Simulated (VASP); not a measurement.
# SnS in VASP: further runs, part 2 of 2

VASP 6.6.1.

**3. Relaxation of the atoms, PBEsol**

Contents of INCAR:

```
PREC = Accurate
ENCUT = 520
EDIFF = 1E-6
ISMEAR = 0
SIGMA = 0.03
LREAL = False
LASPH = True
NELM = 80
ALGO = Normal
ISIF = 2
LWAVE = False
LCHARG = False
LDIPOL = True
IDIPOL = 3
DIPOL = 0.5 0.5 0.500
GGA = PS
IBRION = 2
NSW = 80
EDIFFG = -0.02
KPAR = 4
```

Contents of KPOINTS:

```
Automatic mesh
0
Gamma
  7 6 1
```

Contents of POSCAR:

```
SnS
1.0
    3.9856080000      0.0000000000      0.0000000000
    0.0000000000      4.2298580000      0.0000000000
    0.0000000000      0.0000000000     29.0217675300
Sn S
6 6
Direct
    0.7500000000      0.8900090000      0.2584267100
    0.2500000000      0.3900090000      0.3590247400
    0.7500000000      0.6099910000      0.4497009900
    0.2500000000      0.1099910000      0.5502990100
    0.7500000000      0.8900090000      0.6409752600
    0.2500000000      0.3900090000      0.7415732900
    0.2500000000      0.4743740000      0.2692264400
    0.7500000000      0.9743740000      0.3482250100
    0.2500000000      0.0256260000      0.4605007100
    0.7500000000      0.5256260000      0.5394992900
    0.2500000000      0.4743740000      0.6517749900
    0.7500000000      0.9743740000      0.7307735600
```

Potentials or basis: VASP PAW PBE potentials, release 64 (Sn_d, S).

The run is started by

```sh
> cat potpaw_PBE.64/Sn_d/POTCAR potpaw_PBE.64/S/POTCAR > POTCAR
> mpirun -np 4 vasp_std > vasp.out
```

OUTCAR:

```text
PREC = Accurate
   ENCUT = 520
   EDIFF = 1E-6
   ISMEAR = 0
   LREAL = False
   LASPH = True
   NELM = 80
   ISIF = 2
   GGA = PS
   IBRION = 2
   NSW = 80
   EDIFFG = -0.02

 ion  position               nearest neighbor table
   1  0.750  0.890  0.258-   8 2.63   7 2.68   7 2.68   7 3.19   7 3.19
   2  0.250  0.390  0.359-   7 2.63   8 2.68   8 2.68   8 3.19   8 3.19   3 3.43   3 3.43
   3  0.750  0.610  0.450-  10 2.63   9 2.68   9 2.68   9 3.19   9 3.19   2 3.43   2 3.43
   4  0.250  0.110  0.550-   9 2.63  10 2.68  10 2.68  10 3.19  10 3.19   5 3.43   5 3.43
   5  0.750  0.890  0.641-  12 2.63  11 2.68  11 2.68  11 3.19  11 3.19   4 3.43   4 3.43
   6  0.250  0.390  0.742-  11 2.63  12 2.68  12 2.68  12 3.19  12 3.19
   7  0.250  0.474  0.269-   2 2.63   1 2.68   1 2.68   1 3.19   1 3.19
   8  0.750  0.974  0.348-   1 2.63   2 2.68   2 2.68   2 3.19   2 3.19
   9  0.250  0.026  0.461-   4 2.63   3 2.68   3 2.68   3 3.19   3 3.19
  10  0.750  0.526  0.539-   3 2.63   4 2.68   4 2.68   4 3.19   4 3.19
[... 455 lines left out ...]
 fundamental gap:      0.9641571133
 Fermi energy:         2.0549960646

 k-point     1 :       0.0000    0.0000    0.0000
  band No.  band energies     occupation
      1     -19.3506      2.00000
      2     -19.3357      2.00000
      3     -19.3305      2.00000
      4     -19.3264      2.00000
      5     -19.3197      2.00000
      6     -19.3159      2.00000
[... 1189 lines left out ...]
     71       6.5406      0.00000
     72       6.5406      0.00000

------------------------ aborting loop because EDIFF is reached ----------------------------------------

 vacuum level on the upper side and lower side of the slab       (xc-potential included)        -0.080        -0.080

  FORCE on cell =-STRESS in cart. coord.  units (eV):
  Direction    XX          YY          ZZ          XY          YZ          ZX
  --------------------------------------------------------------------------------------
  -------------------------------------------------------------------------------------
  Total       -0.1861514     -0.6754143     -0.3692838      0.0000000      0.0000000      0.0000000
  in kB       -0.6095826     -2.2117529     -1.2092792      0.0000000      0.0000000      0.0000000
  external PRESSURE =      -1.3435382 kB  Pullay stress =       0.0000000 kB
[... 27 lines left out ...]
  FREE ENERGIE OF THE ION-ELECTRON SYSTEM (eV)
  ---------------------------------------------------
  free  energy   TOTEN  =       -57.1904884120 eV

  energy  without entropy=      -57.1904884120  energy(sigma->0) =      -57.19048841

 reached required accuracy - stopping structural energy minimisation

 vacuum level on the upper side and lower side of the slab         6.183         6.183
```

OSZICAR:

```text
N       E                     dE             d eps       ncg     rms          rms(c)
DAV:   1     0.137622927858E+04    0.13762E+04   -0.54443E+04  2448   0.185E+03
DAV:   2     0.185367717843E+03   -0.11909E+04   -0.11647E+04  2488   0.510E+02
DAV:   3    -0.386575346362E+02   -0.22403E+03   -0.21746E+03  2720   0.211E+02
DAV:   4    -0.580589738245E+02   -0.19401E+02   -0.19116E+02  2648   0.598E+01
[... 108 lines left out ...]
DAV:   2    -0.571904686074E+02   -0.22008E-02   -0.23001E-02  3440   0.748E-01    0.700E-02
DAV:   3    -0.571904901442E+02   -0.21537E-04   -0.54333E-04  2776   0.152E-01    0.649E-02
DAV:   4    -0.571904899538E+02    0.19045E-06   -0.45586E-05  3224   0.380E-02    0.470E-02
DAV:   5    -0.571904885206E+02    0.14332E-05   -0.72405E-06  2232   0.172E-02    0.303E-02
DAV:   6    -0.571904884120E+02    0.10859E-06   -0.90258E-06  2320   0.137E-02
  12 F= -.57190488E+02 E0= -.57190488E+02  d E =-.879566E-03
```

Wall time 11 min (4 MPI ranks of Intel Xeon 6975P-C (Granite Rapids), shared host); peak memory 0.77 GiB.

Results:

```
Free energy                  : -57.1905 eV
Energy gained by relaxing    : 1.4 meV/atom
Ionic steps                  : 12
Largest force after relaxing : 0.017 eV/Å
Band gap on the k mesh       : 0.96 eV, indirect (least direct gap 1.31 eV)
```

Forces in eV/Å, atoms in the order of the input:
```
Sn   0.000 -0.003  0.015
Sn   0.000 -0.005 -0.003
Sn   0.000 -0.011  0.000
Sn   0.000 -0.011  0.000
Sn   0.000 -0.005  0.003
Sn   0.000 -0.003 -0.015
S    0.000  0.017  0.004
S    0.000  0.011 -0.003
S    0.000 -0.009 -0.003
S    0.000 -0.009  0.003
S    0.000  0.011  0.003
S    0.000  0.017 -0.004
```

The path:
```tsv
step	energy change (eV)	largest force (eV/Å)	pressure (GPa)
1	0.0000	0.2261	-0.20
2	-0.0077	0.1474	-0.15
3	-0.0125	0.0639	-0.06
4	-0.0126	0.0786	-0.05
5	-0.0141	0.0514	-0.07
6	-0.0147	0.0505	-0.08
7	-0.0155	0.0265	-0.10
8	-0.0158	0.0240	-0.12
9	-0.0160	0.0497	-0.15
10	-0.0160	0.0386	-0.14
11	-0.0165	0.0217	-0.14
12	-0.0169	0.0174	-0.13
```

Final structure:
```
Sn S
1.0
     3.98561    0.00000    0.00000
     0.00000    4.22986    0.00000
     0.00000    0.00000   29.02177
Sn S
6 6
Direct
  0.75000 0.89946 0.25977
  0.25000 0.39421 0.35827
  0.75000 0.60765 0.44980
  0.25000 0.10765 0.55020
  0.75000 0.89421 0.64173
  0.25000 0.39946 0.74023
  0.25000 0.46937 0.26917
  0.75000 0.97043 0.34835
  0.25000 0.02327 0.46049
  0.75000 0.52327 0.53951
  0.25000 0.47043 0.65165
  0.75000 0.96937 0.73083
```

Levels at points of the mesh, in eV from the valence-band top:
| k point | band 56 | band 57 | band 58 | band 59 | band 60 | band 61 | band 62 | band 63 | band 64 | band 65 |
| --- | --- | --- | --- | --- | --- | --- | --- | --- | --- | --- |
| (0.00, 0.00, 0.00) | -1.99 | -1.91 | -0.71 | -0.57 | -0.57 | 0.96 | 1.99 | 2.85 | 2.85 | 2.99 |
| (0.00, 0.50, 0.00) | -0.83 | -0.47 | -0.47 | 0.00 | 0.00 | 1.38 | 1.38 | 1.65 | 1.65 | 1.87 |

Caveat: the PAW data sets were made with another functional, which shifts forces and pressure a little; spin-orbit coupling is left out, which moves the levels of the heavy elements; without dispersion, layers of such crystals drift apart on relaxing, which shifts levels and gaps; volumes and pressures include the vacuum.

**4. Single point, PBEsol**

Contents of INCAR:

```
ALGO = Fast ; DIPOL = 0.5 0.5 0.500
EDIFF = 1E-6 ; ENCUT = 520
GGA = PS ; ICORELEVEL = 1
IDIPOL = 3 ; ISIF = 2
ISMEAR = 0 ; KPAR = 4
LASPH = T ; LCHARG = F
LDIPOL = T ; LREAL = F
LVACPOTAV = T ; LVHAR = T
LWAVE = F ; NELM = 80
PREC = Accurate ; SIGMA = 0.03
```

Contents of KPOINTS:

```
k-points
0
Gamma
  7 6 1
```

Contents of POSCAR:

```
SnS                                     
1.0
    3.9856080000      0.0000000000      0.0000000000
    0.0000000000      4.2298580000      0.0000000000
    0.0000000000      0.0000000000     29.0217675300
  Sn              S             
     6     6
Direct
     0.7500000000000000    0.8994625027467984    0.2597720842745371
     0.2500000000000000    0.3942049580237236    0.3582746852024382
     0.7500000000000000    0.6076474798199157    0.4497970894045031
     0.2500000000000000    0.1076474798199157    0.5502029105954969
     0.7500000000000000    0.8942049580237237    0.6417253147975619
     0.2500000000000000    0.3994625027467984    0.7402279157254631
     0.2500000000000000    0.4693680379048100    0.2691689643230235
     0.7500000000000000    0.9704302165212602    0.3483453593275259
     0.2500000000000000    0.0232698049834889    0.4604901233171422
     0.7500000000000000    0.5232698049834891    0.5395098766828577
     0.2500000000000000    0.4704302165212600    0.6516546406724743
     0.7500000000000000    0.9693680379048100    0.7308310356769764
```

The run is started by

```sh
> cat potpaw_PBE.64/Sn_d/POTCAR potpaw_PBE.64/S/POTCAR > POTCAR
> mpirun -np 4 vasp_std > vasp.out
```

Run time: 3.3 min. Hardware: 4 MPI ranks of Intel Xeon 6975P-C (Granite Rapids), shared host; peak memory 0.71 GiB.

It converged, with:

```yaml
Free_energy: -57.1905 eV
Largest_force: 0.017 eV/Å
Band_gap_on_the_k_mesh: 0.96 eV, indirect (least direct gap 1.31 eV)
Ionisation_potential_of_the_upper_face: 4.38 eV
```

Forces in eV/Å, atoms in the order of the input:
```
Sn   0.000 -0.002  0.017
Sn   0.000 -0.004 -0.004
Sn   0.000 -0.012  0.001
Sn   0.000 -0.012 -0.001
Sn   0.000 -0.004  0.004
Sn   0.000 -0.002 -0.017
S    0.000  0.017  0.004
S    0.000  0.011 -0.003
S    0.000 -0.009 -0.003
S    0.000 -0.009  0.003
S    0.000  0.011  0.003
S    0.000  0.017 -0.004
```

Levels at points of the mesh, in eV from the valence-band top:
```tsv
k point	band 58	band 59	band 60	band 61	band 62	band 63
(0.00, 0.00, 0.00)	-0.71	-0.57	-0.57	0.96	1.99	2.85
(0.00, 0.50, 0.00)	-0.47	0.00	0.00	1.38	1.38	1.65
```

Core levels (eV, on the scale of the bands):
```tsv
atom	levels
1 Sn	1s -29000.8, 2s -4372.3, 2p -3923.9, 3s -838.5, 3p -692.0, 3d -466.8, 4s -127.3, 4p -83.1
2 Sn	1s -29000.8, 2s -4372.3, 2p -3923.9, 3s -838.5, 3p -692.0, 3d -466.8, 4s -127.4, 4p -83.1
3 Sn	1s -29000.9, 2s -4372.3, 2p -3923.9, 3s -838.5, 3p -692.1, 3d -466.8, 4s -127.4, 4p -83.1
4 Sn	1s -29000.9, 2s -4372.3, 2p -3923.9, 3s -838.5, 3p -692.1, 3d -466.8, 4s -127.4, 4p -83.1
5 Sn	1s -29000.8, 2s -4372.3, 2p -3923.9, 3s -838.5, 3p -692.0, 3d -466.8, 4s -127.4, 4p -83.1
6 Sn	1s -29000.8, 2s -4372.3, 2p -3923.9, 3s -838.5, 3p -692.0, 3d -466.8, 4s -127.3, 4p -83.1
```

Caveat: the PAW data sets were made with another functional, which shifts forces and pressure a little; spin-orbit coupling is left out, which moves the levels of the heavy elements.
